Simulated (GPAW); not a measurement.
# BaZn2As2 (I4/mmm) in GPAW: reference runs

Reference runs on BaZn2As2: the cell as given.

All numbers are computed with GPAW 26.7.0; they aren't measurements. Logs are shortened: lines on timing, memory, paths and dates and some standing lists are left out, and cuts for length are marked. The log counts tension as positive stress, the text compression.

## (1) Starting point

The structure is tetragonal, space group I4/mmm (No. 139). Conventional cell: a = 4.108 Å, b = 4.108 Å, c = 13.622 Å, α = 90.00°, β = 90.00°, γ = 90.00°. Ba (site symmetry 4/mmm) is surrounded by 8 As at 3.46 Å and 8 Zn at 3.98 Å. As (site symmetry 4mm) has 4 Zn at 2.55 Å as nearest neighbours. Zn (site symmetry -4m2) is surrounded by 4 As at 2.55 Å and 4 Zn at 2.90 Å.

The cell is a database's computed one.

## (2) Single point, PBE

Input file run.py:

```python
from ase import Atoms
from ase.dft.bandgap import bandgap
from ase.io import write
from ase.units import Bohr, GPa
from gpaw import GPAW, PW
from gpaw.elf import elf_from_dft_calculation

atoms = Atoms(['Ba', 'As', 'As', 'Zn', 'Zn'],
              cell=[[-2.0537858606, 2.0537858606, 6.8109733398],
                    [2.0537858606, -2.0537858606, 6.8109733398],
                    [2.0537858606, 2.0537858606, -6.8109733398]],
              scaled_positions=[[0.0, 0.0, 0.0],
                                [0.36138912, 0.36138912, 0.0],
                                [0.63861088, 0.63861088, 0.0],
                                [0.25, 0.75, 0.5],
                                [0.75, 0.25, 0.5]],
              pbc=True)

calc = GPAW(mode=PW(600),
            xc='PBE',
            kpts={'size': (9, 9, 9), 'gamma': True},
            occupations={'name': 'fermi-dirac', 'width': 0.05},
            nbands=37,
            convergence={'density': 1e-05, 'energy': 1e-05},
            maxiter=150,
            txt='gpaw.txt')
atoms.calc = calc
energy = atoms.get_potential_energy()
forces = atoms.get_forces()
stress = atoms.get_stress()
calc.write('gs.gpw')
write('result.traj', atoms)
print(f'Energy: {energy:.6f} eV')
print('Forces (eV/A):')
print(forces.round(4))
print('Stress (GPa):', (stress / GPa).round(3))
print('Fermi level:', round(calc.get_fermi_level(), 4), 'eV')
print(f'Gap: {bandgap(calc)[0]:.4f} eV, direct: {bandgap(calc, direct=True)[0]:.4f} eV')

# fields on the real-space grid
write('density.cube', atoms, data=calc.get_pseudo_density() * Bohr**3)
write('potential.cube', atoms, data=calc.get_electrostatic_potential())
write('elf.cube', atoms, data=elf_from_dft_calculation(calc).data)
```

Potentials or basis: GPAW PAW data sets (gpaw-data 1.2.1), pw.

Command:

```bash
OMP_NUM_THREADS=1 python run.py
```

gpaw.txt:

```text
__  _  _
 | _ |_)|_||  |
 |__||  | ||/\| - 26.7.0

Input parameters:
  mode=PW(ecut=600.0),
  convergence={'density': 1e-05, 'energy': 1e-05},
  kpts=MonkhorstPack(size=(9, 9, 9), gamma=True),
  maxiter=150,
  nbands=37,
  occupations=Occupations(name='fermi-dirac', width=0.05),
  xc=XC(name='PBE')

Diagonalizing LCAO Hamiltonian
Converting LCAO to pw mode

       As

       As
         Zn
            Zn

       Ba

Atoms  # Å, Bohr magnetons
|   | symbol |         x |         y |        z |    initial magnetic moments |
|---|--------|-----------|-----------|----------|-----------------------------|
| 0 |     Ba |  0.000000 |  0.000000 | 0.000000 | ( 0.0000,  0.0000,  0.0000) |
| 1 |     As |  0.000000 | -0.000000 | 4.922823 | ( 0.0000,  0.0000,  0.0000) |
| 2 |     As | -0.000000 |  0.000000 | 8.699123 | ( 0.0000,  0.0000,  0.0000) |
| 3 |     Zn |  2.053786 |  0.000000 | 3.405487 | ( 0.0000,  0.0000,  0.0000) |
| 4 |     Zn | -0.000000 |  2.053786 | 3.405487 | ( 0.0000,  0.0000,  0.0000) |

Unit cell  # Å
| periodic |         x |         y |         z |  lengths |     angles |
|----------|-----------|-----------|-----------|----------|------------|
|      yes | -2.053786 |  2.053786 |  6.810973 | 7.404420 | 147.793045 |
|      yes |  2.053786 | -2.053786 |  6.810973 | 7.404420 | 147.793045 |
|      yes |  2.053786 |  2.053786 | -6.810973 | 7.404420 |  46.190968 |

Number of symmetries: 16
Symmetry operations  # r_c * U_cc + t_c -> r_c
|    | kind |            matrix            |
|----|------|------------------------------|
|  0 |  σ   |  1, 1, 1,  0, 0,-1,  0,-1, 0 |
|  1 |  C4  |  1, 1, 1,  0, 0,-1, -1, 0, 0 |
|  2 |  E   |  1, 0, 0,  0, 1, 0,  0, 0, 1 |
|  3 |  σ   |  1, 0, 0,  0, 1, 0, -1,-1,-1 |
|  4 |  σ   |  0, 1, 0,  1, 0, 0,  0, 0, 1 |
|  5 |  C2  |  0, 1, 0,  1, 0, 0, -1,-1,-1 |
|  6 |  C2  |  0, 0, 1, -1,-1,-1,  1, 0, 0 |
|  7 |  S4  |  0, 0, 1, -1,-1,-1,  0, 1, 0 |
|  8 |  C4  |  0, 0,-1,  1, 1, 1,  0,-1, 0 |
|  9 |  σ   |  0, 0,-1,  1, 1, 1, -1, 0, 0 |
| 10 |  σ   |  0,-1, 0, -1, 0, 0,  1, 1, 1 |
| 11 |  C2  |  0,-1, 0, -1, 0, 0,  0, 0,-1 |
| 12 |  C2  | -1, 0, 0,  0,-1, 0,  1, 1, 1 |
| 13 |  i   | -1, 0, 0,  0,-1, 0,  0, 0,-1 |
| 14 |  S4  | -1,-1,-1,  0, 0, 1,  1, 0, 0 |
| 15 |  C2  | -1,-1,-1,  0, 0, 1,  0, 1, 0 |

BZ-sampling:
  Number of BZ points: 729
  Number of IBZ points: 75

  Monkhorst-Pack size: [9, 9, 9]
  Monkhorst-Pack shift: [0, 0, 0]

K-points  # in reciprocal-cell coordinates
|     |                                coordinates |     weight |
|-----|--------------------------------------------|------------|
|   0 | (  0.00000000,   0.00000000,   0.00000000) | 0.00137174 |
|   1 | (  0.11111111,  -0.11111111,   0.00000000) | 0.00548697 |
|   2 | (  0.11111111,  -0.11111111,   0.11111111) | 0.00548697 |
|   3 | (  0.11111111,   0.00000000,   0.00000000) | 0.01097394 |
|   4 | (  0.11111111,   0.11111111,  -0.11111111) | 0.00274348 |
|   5 | (  0.22222222,  -0.22222222,   0.00000000) | 0.00548697 |
|   6 | (  0.22222222,  -0.22222222,   0.11111111) | 0.01097394 |
|   7 | (  0.22222222,  -0.22222222,   0.22222222) | 0.00548697 |
|   8 | (  0.22222222,  -0.11111111,   0.00000000) | 0.02194787 |
|   9 | (  0.22222222,  -0.11111111,   0.11111111) | 0.01097394 |
| ... |                                            |            |
|  74 | (  0.44444444,   0.44444444,   0.44444444) | 0.01097394 |

Plane wave coefficients: 3868
Cutoff: 600.0 eV

Spin-components: 1 (collinear spins)
Bands:           37
Projectors:      28
Spin-degeneracy: 2
Datatype:        complex128

Parallelization:
  kpt:    1
  domain: 1
  band:   1

Density:
  Valence electrons: 44.0
  Components: 1
  Grid points: [42 42 42]
  Charge: 0.0  # |e|

Potential:
  Grid points: [42 42 42]

species:
  Ba:
    name:    Barium
    Z:       56.0
    valence: 10
    core:    46
    charge:  0.0  # [|e|]
    compensation charges:
      type: gauss
      rc: 0.37  # [Å]
      lmax: 2
    cutoffs:
      filter: 2.06  # [Å]
      core: 2.33  # [Å]
    projectors
    | kind |    occ | energy [eV] | rcut [Å] |
    |------|--------|-------------|----------|
    |   5s |  2.000 |     -33.644 |    1.164 |
    |   6s |  2.000 |      -3.229 |    1.164 |
    |   5p |  6.000 |     -18.744 |    1.164 |
    |    p |        |       0.000 |    1.164 |
    |    d |        |       0.000 |    1.164 |
    |    d |        |      27.211 |    1.164 |

    Using partial waves for Ba as LCAO basis

  As:
    name:    Arsenic
    Z:       33.0
    valence: 5
    core:    28
    charge:  0.0  # [|e|]
    compensation charges:
      type: gauss
      rc: 0.33  # [Å]
      lmax: 2
    cutoffs:
      filter: 1.87  # [Å]
      core: 2.96  # [Å]
    projectors
    | kind |    occ | energy [eV] | rcut [Å] |
    |------|--------|-------------|----------|
    |   4s |  2.000 |     -14.487 |    1.058 |
    |   4p |  3.000 |      -5.196 |    1.058 |
    |    s |        |      12.725 |    1.058 |
    |    p |        |      22.016 |    1.058 |
    |    d |        |       0.000 |    1.058 |

    Using partial waves for As as LCAO basis

  Zn:
    name:    Zinc
    Z:       30.0
    valence: 12
    core:    18
    charge:  0.0  # [|e|]
    compensation charges:
      type: gauss
      rc: 0.37  # [Å]
      lmax: 2
    cutoffs:
      filter: 2.14  # [Å]
      core: 2.28  # [Å]
    projectors
    | kind |    occ | energy [eV] | rcut [Å] |
    |------|--------|-------------|----------|
    |   4s |  2.000 |      -5.977 |    1.286 |
    |   4p |  0.000 |      -1.117 |    1.270 |
    |   3d | 10.000 |     -10.142 |    1.180 |
    |    s |        |      21.234 |    1.286 |
    |    p |        |      26.095 |    1.270 |
    |    d |        |      17.070 |    1.180 |

    Using partial waves for Zn as LCAO basis

Reference energy: -442006.443017  # eV

eigensolver:
  PPCG
  Converge bands: occupied
  niter=2

density mixing:
  MSR1-Mixer
  Pratt-step length: 0.05
  Maximum mixing coefficient: 0.75
  Old densities: 10
  SVD Regularization: 0.005
  Good broyden scale: 1.0
  Trust region scale: 1.0
  Backstep threshold: 4.0
  History deletion threshold: 6.0
  Fourier metric: weight=20.0, sigma=0.015

occupation numbers:
  Fermi-Dirac:
    width: 0.0500  # eV

poisson solver:
  ecut: 4800.0  # eV

xc functional:
  name: PBE with 2 nearest neighbor stencil

convergence criteria:
- Maximum integral of absolute [dens]ity change: 1e-05 electrons / valence electron
- Maximum [total energy] change in last 3 cyles: 1e-05 eV / valence electron
- Maximum integral of absolute [eigenst]ate change: 4e-08 eV^2 / valence electron
maximum number of iterations: 150

SCF iterations
|iter     | |      energy | eigst |  dens |
|---------|-|-------------|-------|-------|
|iter:   1| |  -17.540190 | +0.73 |       |
|iter:   2| |  -17.462910 | -0.75 | -1.19 |
|iter:   3| |  -17.075024 | -0.90 | -1.24 |
|iter:   4| |  -16.816164 | -1.77 | -1.56 |
|iter:   5| |  -16.809751 | -2.80 | -1.88 |
|iter:   6| |  -16.811212 | -3.78 | -2.28 |
|iter:   7| |  -16.811583 | -4.16 | -2.72 |
|iter:   8| |  -16.811607c| -5.66 | -3.54 |
|iter:   9| |  -16.811612c| -6.54 | -4.04 |
|iter:  10| |  -16.811612c| -7.58c| -4.62 |
|iter:  11| |  -16.811612c| -8.22c| -5.56c|

Converged in 11 steps
Energy contributions relative to reference atoms: (reference = -442006.443017)

Energy contributions:
  Kinetic:          29.135491
  Coulomb:         -21.662876
  Zero:             -0.121516
  External:          0.000000
  Xc:              -24.161731
  Entropy:          -0.001959
  Spinorbit:         0.000000
  ----------------------------
  Free energy:     -16.812592
  Extrapolated:    -16.811612

dipole moment: (-26.022885, -26.022885, 3.906820)  # |e|*Ang

Fermi level: 7.141
Eigenvalues  # (at kpt = [0.000, 0.000, 0.000])
| band index |      eig [eV] | occ [0-2] |
|------------|---------------|-----------|
|          0 |       -21.198 |     2.000 |
|        ... |               |           |
|         13 |         0.048 |     2.000 |
|         14 |         0.138 |     2.000 |
|         15 |         0.347 |     2.000 |
|         16 |         2.105 |     2.000 |
|         17 |         4.694 |     2.000 |
|         18 |         4.694 |     2.000 |
|         19 |         7.046 |     1.740 |
|         20 |         7.046 |     1.740 |
|         21 |         7.285 |     0.107 |
|         22 |         7.471 |     0.003 |
|         23 |         7.892 |     0.000 |
|         24 |         8.465 |     0.000 |
|         25 |         9.338 |     0.000 |
|         26 |         9.829 |     0.000 |
|         27 |        11.070 |     0.000 |
|         28 |        11.070 |     0.000 |
|        ... |               |           |
|         36 |        16.949 |     0.000 |

No gap
No difference between direct/indirect transitions

Forces  # eV/Ang
|       x |        y |        z |
|---------|----------|----------|
| 0.00000 |  0.00000 |  0.00000 |  # Ba   0
| 0.00000 |  0.00000 |  0.36121 |  # As   1
| 0.00000 |  0.00000 | -0.36121 |  # As   2
| 0.00000 | -0.00000 |  0.00000 |  # Zn   3
| 0.00000 | -0.00000 |  0.00000 |  # Zn   4

Stress tensor  # eV/Ang^3
|         x |         y |         z |
|-----------|-----------|-----------|
| -0.013306 | -0.000000 | -0.000000 |
| -0.000000 | -0.013306 | -0.000000 |
| -0.000000 | -0.000000 | -0.010664 |

# Writing to gs.gpw (mode='')
```

Run time: 7.4 min. Hardware: 1 thread of Arm Neoverse V2, shared host; peak memory 0.49 GiB.

What came out:

```yaml
Free_energy: -16.8126 eV
Pressure: 2.0 GPa
Largest_force: 0.361 eV/Å
Band_gap_on_the_k_mesh: none (metal or under the smearing width)
```

Forces in eV/Å, atoms in the order of the input:
```
Ba   0.000  0.000  0.000
As   0.000  0.000  0.361
As   0.000  0.000 -0.361
Zn   0.000  0.000  0.000
Zn   0.000  0.000  0.000
```

Levels at points of the mesh, in eV from the Fermi level:
```csv
k point,band 19,band 20,band 21,band 22,band 23,band 24,band 25,band 26
"(0.00, 0.00, 0.00)",-2.45,-0.09,-0.09,0.14,0.33,0.75,1.32,2.20
```

Caveat: the program warned that so skewed a cell can give wrong results. The run has no spin-orbit coupling, so splittings on Ba are missing.
